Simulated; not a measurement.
Input for the program (plane-wave DFT, PAW):

```yaml
crystal:
  lattice:
    - [0.0, 3.3545246538, 3.3545246538]
    - [3.3545246538, 0.0, 3.3545246538]
    - [3.3545246538, 3.3545246538, 0.0]
  atoms:
    - { symbol: Tl, position: [0.0, 0.0, 0.0] }
    - { symbol: Br, position: [0.5, 0.5, 0.5] }
basis:
  ecutwfc: 420
kpoints:
  mp_grid: { grid: [8, 8, 8] }
hamiltonian:
  xc: pbe
  dispersion: d3bj
scf:
  occupations: { method: gaussian, width: 0.02 }
output:
  forces: true
  stress: true
  eigenvalues: true
```

Run as
```bash
dft run input.yaml --threads 1 --pin off --max-ram 2560MiB --backend cpu --events-out ev --progress --plain --runs-dir out
```

All numbers below come from an electronic-structure code, DFT PBE+D3(BJ), scalar-relativistic, plane waves, PAW.

Abridged output:

```
Pseudopotentials: kind: paw
Pseudopotential: Tl, paw, valence charge 13, recommended cutoff 420 eV (normal)
Pseudopotential: Br, paw, valence charge 7, recommended cutoff 420 eV (normal)
Functional definition: PBE
Crystal: 2 atoms, lattice volume = 75.496 Å³
Basis set: ecut = 420 eV, 1459 PW (Γ), exchange–correlation on 64×64×64 points (8 copies of the dense FFT grid, shifted against one another)
Bands: 14, of which v1, the nominal top of the filled ones, is band 10 counted from 1 (9 counted from 0)
Symmetry: 48 space group operations
Space group: Fm-3m (ITA 225), of the structure as read, at distance tolerance 4.2e-5 Å
k-points: 29 of 512
Initial density: superposition of atomic densities (neutral atoms: chi_scale 0, normalization atom), corrected by the library's trained network
Initial wavefunctions: pseudopotential atomic-orbital guess
Functional: x = pbe(κ = 0.804, μ = 0.21951497), c = pbe(β = 0.06672455)
SCF iter   1: F=—  HF=-14229.568437 eV  |F-HF|=—  |Δ(HF+E_count)|=         —  Δρ=9.32e-4  dr2=9.10e-4  ethr=1.77e-3  ⟨swp⟩=6.6  Hψ=2332  notcnv=0
SCF iter   2: F=—  HF=-14229.567813 eV  |F-HF|=—  |Δ(HF+E_count)|=   6.24e-4  Δρ=7.38e-4  dr2=9.48e-4  ethr=4.55e-6  ⟨swp⟩=3.1  Hψ=1173  notcnv=0
SCF iter   3: F=—  HF=-14229.567566 eV  |F-HF|=—  |Δ(HF+E_count)|=   2.47e-4  Δρ=3.13e-4  dr2=1.59e-4  ethr=4.55e-6  ⟨swp⟩=1.8  Hψ=485  notcnv=0
SCF iter   4: F=—  HF=-14229.567600 eV  |F-HF|=—  |Δ(HF+E_count)|=   3.43e-5  Δρ=1.45e-4  dr2=2.41e-5  ethr=7.94e-7  ⟨swp⟩=2.0  Hψ=808  notcnv=0
SCF iter   5: F=—  HF=-14229.567614 eV  |F-HF|=—  |Δ(HF+E_count)|=   1.37e-5  Δρ=1.14e-4  dr2=1.94e-5  ethr=1.21e-7  ⟨swp⟩=2.0  Hψ=480  notcnv=0
SCF iter   6: F=—  HF=-14229.567611 eV  |F-HF|=—  |Δ(HF+E_count)|=   3.59e-6  Δρ=4.72e-5  dr2=3.57e-6  ethr=9.69e-8  ⟨swp⟩=1.9  Hψ=621  notcnv=0
SCF iter   7: F=—  HF=-14229.567610 eV  |F-HF|=—  |Δ(HF+E_count)|=   9.31e-7  Δρ=1.28e-5  dr2=2.65e-7  ethr=1.79e-8  ⟨swp⟩=2.1  Hψ=489  notcnv=0
SCF iter   8: F=-14229.567610 eV  HF=-14229.567610 eV  |F-HF|=1.30e-8  |Δ(HF+E_count)|=   6.79e-8  Δρ=3.27e-6  dr2=1.77e-8  ethr=5.00e-10  ⟨swp⟩=5.0  Hψ=1493  notcnv=0
WARN: dispersion: an atom stands within reach of a switch of its C6 between two reference coordination numbers of its element: through that C6 alone, e_disp changes by 0.025 eV or more while the distances to its neighbours run over a stretch of 0.05 Å that contains this geometry (sites counted from 0 in the run's list of atoms or, in a supercell that it derives, in that cell's: here a list of 2) — site 0 (Tl): coordination number 2.469 (about 2.12 to 2.82 with every neighbour 0.05 Å farther or nearer), switch near 2.436 between the references 2.942 (weight 0.57) and 1.930 (weight 0.43), e_disp changing by some 0.04 eV. This is how the published method behaves, and the energy and the forces s ...
SCF 1 converged in 8 iterations: F = -14229.567610 eV  dr2 = 1.77e-8
SCF converged after 8 iterations
Free energy (F): -14229.567610 eV
Harris-Foulkes:  -14229.567610 eV  (|F-HF|=1.30e-8)
Internal energy: -14229.567610 eV  (E = F + TS)
E sigma→0 (E₀):  -14229.567610 eV
Fermi energy:    4.634867 eV
--- Per-component energies (eV) ---
  E_band       = -74.758602
  E_kinetic    = 464.279564
  E_local      = -1383.197212  (includes V_loc(G=0)·N_el)
  E_nonlocal   = 388.086603
  E_hartree    = 491.008936
  E_xc         = -495.394735
  E_vxc        = -245.410097  (∫ρ·V_xc dr)
  E_paw        = -12408.422746  (= ΣΔE_a)
  E_vpaw       = -280.534240  (= ΣTr[D̂ρ^β])
  E_aug_tail   = 0.000034  (compensation charges beyond the density's cutoff)
  E_ewald      = -1285.453834
  E_disp       = -0.474220  (pairwise vdW)
  E_smearing   =  0.000000  (= −TS)
--- Forces (eV/Å), atoms counted from 1 ---
  atom   1  Tl     0.00000000     0.00000000     0.00000000
  atom   2  Br     0.00000000     0.00000000     0.00000000
--- Stress (GPa, compression-positive) ---
        1.461426       0.000000       0.000000
        0.000000       1.461426       0.000000
        0.000000       0.000000       1.461426
  P = ⅓ Tr σ = 1.4614 GPa (14.614 kbar)
--- Band table (eV; the first three rows and the last of 29) ---
  k-point 0: bands = ["-10.1873", "-6.4540", "-6.4540", "-6.4540", "-6.4449", "-6.4449", "-0.6174", "1.9726", "1.9726", "1.9726", "9.6918", "9.6918", "9.6918", "11.7038"]
  k-point 1: bands = ["-10.1666", "-6.4538", "-6.4530", "-6.4530", "-6.4462", "-6.4462", "-0.7918", "1.9923", "1.9923", "2.2051", "8.6680", "9.2452", "9.2452", "11.5285"]
  k-point 2: bands = ["-10.1158", "-6.4615", "-6.4615", "-6.4537", "-6.4382", "-6.4382", "-1.1379", "2.0428", "2.0428", "2.7214", "7.2603", "8.4839", "8.4839", "11.5154"]
  k-point 28: bands = ["-10.0446", "-6.4513", "-6.4442", "-6.4442", "-6.4157", "-6.3699", "-0.7918", "1.0450", "1.0450", "2.7194", "7.4390", "8.5758", "8.5758", "12.4933"]
```

Self-consistency was reached.

Time: 4.9 s on 1 thread of Intel(R) Xeon(R) Platinum 8488C (Sapphire Rapids), with other jobs on the host, peak memory 0.46 GiB.

Spin–orbit coupling is left out, which can shift energies with elements as heavy as these. An atom lies near a switch of its D3 coefficient C6 between reference coordination numbers, so the dispersion energy changes steeply there and can make or shift the minimum.